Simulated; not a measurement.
NaBi

Method: PBE with spin–orbit coupling; two-component spinors; PAW, 420 eV, Γ-centred 10×10×8 mesh, 0.05 eV Gaussian smearing; PAW files: the program's generated set soft_2.

```cif
data_structure
_symmetry_space_group_name_H-M 'P4/mmm'
_symmetry_Int_Tables_number 123
_cell_length_a 3.5074
_cell_length_b 3.5074
_cell_length_c 4.8300
_cell_angle_alpha 90.000
_cell_angle_beta 90.000
_cell_angle_gamma 90.000
_cell_volume 59.42
loop_
_atom_site_label
_atom_site_type_symbol
_atom_site_symmetry_multiplicity
_atom_site_Wyckoff_symbol
_atom_site_fract_x
_atom_site_fract_y
_atom_site_fract_z
_atom_site_occupancy
Bi1 Bi 1 a 0.00000 0.00000 0.00000 1
Na1 Na 1 d 0.50000 0.50000 0.50000 1
```

The chain of runs began from a structure of the Materials Project database, expanded in volume; all values here are this work's own. Such entries can be computed or ordered models and not known phases.

Task: Which orbitals carry the states at the Fermi level, and how many states are there?

Result: Within 0.1 eV of it: Bi 6p 92 % (shares among the projected shells). The density of states at the Fermi level is about 0.67 states/eV per cell, averaged over 0.3 eV.

Density of states (tetrahedra, averaged over 0.3 eV; states/eV per cell of 2 atoms; energy in eV from the Fermi level; projections on Löwdin-orthogonalised atomic orbitals, summed over sites):

```csv
E,total,Bi 6p,Na 3s,Bi 6s
-4.30,0.00,0.00,0.00,0.00
-4.00,0.11,0.09,0.02,0.00
-3.70,0.66,0.57,0.08,0.01
-3.40,0.99,0.85,0.11,0.02
-3.10,1.50,1.31,0.15,0.03
-2.80,1.62,1.43,0.13,0.04
-2.50,0.89,0.76,0.08,0.04
-2.20,0.48,0.41,0.04,0.02
-1.90,0.77,0.68,0.05,0.02
-1.60,0.87,0.79,0.05,0.01
-1.30,1.22,1.11,0.06,0.03
-1.00,1.34,1.19,0.07,0.04
-0.70,1.05,0.93,0.05,0.04
-0.40,1.04,0.93,0.04,0.04
-0.10,0.75,0.67,0.03,0.03
0.20,0.65,0.57,0.03,0.03
0.50,0.73,0.63,0.04,0.03
0.80,0.72,0.62,0.04,0.03
1.10,0.62,0.54,0.03,0.02
1.40,0.63,0.49,0.07,0.03
1.70,0.67,0.40,0.20,0.03
2.00,0.68,0.37,0.23,0.02
2.30,0.81,0.41,0.28,0.02
2.60,1.00,0.49,0.34,0.02
2.90,1.30,0.63,0.42,0.02
3.20,1.26,0.48,0.43,0.01
3.50,1.33,0.46,0.47,0.01
3.80,1.60,0.51,0.49,0.01
4.10,0.93,0.17,0.31,0.01
4.40,0.84,0.11,0.19,0.01
4.70,1.08,0.09,0.17,0.00
5.00,1.06,0.08,0.14,0.00
5.30,1.21,0.06,0.12,0.00
5.60,1.10,0.06,0.11,0.00
5.90,1.11,0.06,0.13,0.00
```

Time and hardware: the run behind this (2 atoms in its input, 2 SCF iterations) needed 62 s (wall time) on 4 threads of Arm Neoverse V2, with a peak memory of 1.1 GiB. The command was `dft run input.yaml --threads 4 --pin off --max-ram 7168MiB --backend cpu --events-out ev --progress --plain --runs-dir out`. The host was shared with other jobs. The program was a development build.
